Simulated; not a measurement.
Crystal: MnRh.

```
CELL_PARAMETERS angstrom
3.04400 0.00000 0.00000
0.00000 3.04400 0.00000
0.00000 0.00000 3.04400
ATOMIC_POSITIONS crystal
Rh 0.50000 0.50000 0.50000
Mn 0.00000 0.00000 0.00000
```

Base run:

* Program: an electronic-structure code
* Functional: PBE
* Potentials or basis: built-in PAW
* Cutoff: 420 eV (not typed: the program's choice for these potentials)
* k mesh: 7 × 7 × 7
* Occupations: fermi-dirac, width 0.05 eV
* Spin: collinear spin, ferromagnetic start
* Starting moments: [0.9, 6.0] μB
* Fixed moment: 6.9 μB

Its results: pressure 34.8 GPa; site moments Rh +1.84; Mn +4.32 μB.

**Question.** After a change of settings the same cell gave: pressure 98.8 GPa; site moments Rh +2.84; Mn +4.87 μB. Which change was it?
A. fixed moment from 6.9 μB to 2.3 μB; moments at the start from [0.9, 6.0] to [0.3, 2.0]
B. fixed moment from 6.9 μB to 4.6 μB; moments at the start from [0.9, 6.0] to [0.6, 4.0]
C. fixed moment from 6.9 μB to 9.2 μB; moments at the start from [0.9, 6.0] to [1.2, 8.0]
D. fixed moment from 6.9 μB to 3.4 μB; moments at the start from [0.9, 6.0] to [0.44, 2.96]

**Answer.** C.

Caveats: the pressure on the cell as given is tens of GPa; the total moment is fixed, so each spin has its own Fermi level; the thresholds are loose for stress.

Run times: 7 timed runs behind this (PBE single point; inputs of 2 atoms) needed 1.4 to 2.1 s of wall time each (median 1.6 s), on 2 threads of Arm Neoverse V1. Launch command: `dft run input.yaml --threads 2 --pin off --max-ram 5632MiB --backend cpu --events-out ev --progress --plain --runs-dir out`. The hosts were shared with other jobs. The program was a development build.
